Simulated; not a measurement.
Ti2C (R-3m) under several functionals

Plane-wave DFT with scalar-relativistic PAW potentials. The same structure was relaxed (cell and atoms, symmetry kept) in separate runs at each level. Whether it is the stable form of this composition wasn't checked. No spin polarisation.

```csv
level,cutoff (eV),k mesh,V (Å³/atom),a (Å),c (Å),B0 (GPa)
LDA,420,18×18×18,12.490,3.027,14.167,–
PBE+D3(BJ),420,18×18×18,12.683,3.046,14.202,–
r2SCAN,500,18×18×18,13.184,3.078,14.463,140
PBE,420,18×18×18,13.250,3.084,14.482,133
```

Problem. Where does PBEsol (420 eV, k mesh 18×18×18) fall?

Solution. V (Å³/atom) 12.838, a (Å) 3.053, c (Å) 14.316, B0 (GPa) 142. Its volume is between those of PBE+D3(BJ) and r2SCAN. The usual order of volumes, LDA < PBEsol < PBE, holds here (12.490, 12.838, 13.250 Å³/atom). As a rule LDA overbinds; PBEsol, built on the gradient expansion of slowly varying densities, lies between LDA and PBE; PBE's stronger gradient term for exchange weakens bonds. Adding D3 to PBE changes the volume by -4.3 %; the term is attractive, so it pulls cells in. In metals the pairwise form ignores screening by the conduction electrons and often pulls in too far. r2SCAN lies 0.5 % under PBE in volume. B0 goes from 142.0 to 132.6 GPa as the volume grows by 3.2 %; on one curve with B' = 4.8 the volume alone, B ∝ V^(−B'), would give 122.2 GPa, and the rest of the difference is the functional's own stiffness.

Time and hardware: 27 of the runs behind this (inputs of 3 atoms) took 50 s to 8.5 min of wall time each (median 1.8 min), on one thread of various AMD EPYC, Arm Neoverse and Intel Xeon processors. Among them: PBE cell relaxation, 68 s; r2SCAN cell relaxation, 8.5 min. The times give a sense of scale, and aren't a controlled comparison. The hosts were shared, so the times are rough. The program was a development build.
